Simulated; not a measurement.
Runs of the program on Mo. It takes space group Im-3m (No. 229, cubic). Conventional cell: a = 3.168 Å, b = 3.168 Å, c = 3.168 Å, α = 90.00°, β = 90.00°, γ = 90.00°. Mo (site symmetry m-3m) has 8 Mo at 2.74 Å as nearest neighbours.

```tsv
task	level	potentials or basis	spin	U	fixed moment (μB)	cell	k mesh	cutoff (eV)	smearing	scf convergence dr2 threshold	start of the occupations	double counting	hubbard projectors	optics k mesh	basis error allowed	other keys	mesh quality	gap on the mesh (eV)	pressure (GPa)	moment (μB)	V0 of scaled cells (Å³/atom)	B0 (GPa)
density of states	PBE exchange only	all-electron LAPW, relativistic spinors	non-collinear, ferromagnetic start, SOC	-	-	cell strained at random at fixed volume	9 × 9 × 9	258	fermi-dirac 0.1 eV	-	-	-	-	-	0.001 eV/atom	-	coarse	none	23.6	0.00	-	-
band structure	PBE	all-electron LAPW, point nuclei	non-collinear, ferromagnetic start, SOC	-	-	as given	9 × 9 × 9	232	tetrahedron	1e-09	-	-	-	-	0.002 eV/atom	scf.occupations.width = left out; …	coarse	-	-1.0	0.00	-	-
elastic constants	LDA+U	all-electron LAPW, scalar-relativistic	collinear, ferromagnetic start	Mo d U = 6 eV	-	as given	9 × 9 × 9	264	gaussian 0.1 eV	-	random	amf	atomic	-	0.001 eV/atom	-	coarse	none	-7.4	0.00	-	-
single point	PBE	all-electron LAPW, scalar-relativistic	off	-	-	as given	6 × 6 × 6	231	fermi-dirac 0.03 eV	-	-	-	-	-	0.002 eV/atom	-	coarse	none	-2.1	-	-	-
projected density of states	LDA	all-electron LAPW, relativistic spinors	SOC, no magnetisation	-	-	cell strained at random at fixed volume	9 × 9 × 9	254	fermi-dirac 0.05 eV	-	-	-	-	-	0.001 eV/atom	-	coarse	-	-13.9	-	-	-
single point	PBE+D3(BJ)+U	all-electron LAPW, non-relativistic	collinear, ferromagnetic start	Mo d U = 1 eV	-	as given	12 × 12 × 12	250	cold 0.05 eV	-	hund	fll	atomic	-	0.001 eV/atom	-	not flagged	none	-7.6	0.00	-	-
single point	r2SCAN+D4+U	all-electron LAPW, scalar-relativistic	off	Mo d U = 4 eV	-	as given	12 × 12 × 12	267	gaussian 0.1 eV	-	auto	fll	ortho-atomic	-	0.0005 eV/atom	-	not flagged	none	-2.0	-	-	-
equation of state	revPBE+D3(BJ)+ATM	all-electron LAPW, scalar-relativistic	collinear, random start	-	-	as given	12 × 12 × 12	-	fermi-dirac 0.025 eV	-	-	-	-	-	0.001 eV/atom	-	not flagged	-	-	-	(c)	286
equation of state	PBE	all-electron LAPW, scalar-relativistic	off	-	-	as given	12 × 12 × 12	-	fermi-dirac 0.05 eV	-	-	-	-	-	0.0005 eV/atom	-	not flagged	-	-	-	15.78	(b)
single point	PBEsol+U	all-electron LAPW, relativistic spinors	non-collinear, ferromagnetic start, SOC	Mo d U = 4 eV	-	cell strained at random at fixed volume	9 × 9 × 9	275	fermi-dirac 0.1 eV	-	auto	fll	ortho-atomic	-	0.0005 eV/atom	-	coarse	none	-5.1	0.00	-	-
single point	PBE	all-electron LAPW, scalar-relativistic	off	-	-	as given	12 × 12 × 12	249	fermi-dirac 0.05 eV	-	-	-	-	-	0.001 eV/atom	-	not flagged	none	(a)	-	-	-
```

Q: Fill in the values left out.

A: (a) -1.9; (b) 262; (c) 15.17.

Caveats: some runs use coarse meshes; the starting moments weren't kept (some runs); the k mesh is thin for a metal, which can move the energy by tens of meV per atom (some runs); U is the effective U less J, on atomic orbitals that reach past the spheres (some runs); the U is typed as a test and isn't derived for this compound (some runs); pairwise dispersion overbinds metals, which lowers pressure and volume (some runs); with tetrahedron occupations forces and stress needn't match the slope of the energy (some runs); the cell is more than 3 GPa from zero pressure, which shifts response properties (some runs).

A k mesh can miss the band edges, and rows without SOC leave out spin-orbit coupling on Mo.

A gap of «none» marks a metal or a gap under the smearing width.

Cost: 11 timed runs behind this took 0.68 s to 4 min of wall time each (median 46 s), on one thread of various AMD EPYC, Arm Neoverse and Intel Xeon processors. Among them: PBE single point (2 runs), 0.68 to 3.9 s each; r2SCAN+D4+U single point, 7.1 s; PBE+D3(BJ)+U single point, 18 s; PBE equation of state, 46 s; PBE band structure with spin-orbit coupling, 61 s; PBEsol+U single point with spin-orbit coupling, 4 min. Launch command of the longest: `dft run input.yaml --threads 1 --pin off --max-ram 2560MiB --backend cpu --events-out ev --progress --plain --runs-dir out`. The times give a sense of scale, and aren't a controlled comparison. The hosts were shared with other jobs. The program was a development build.
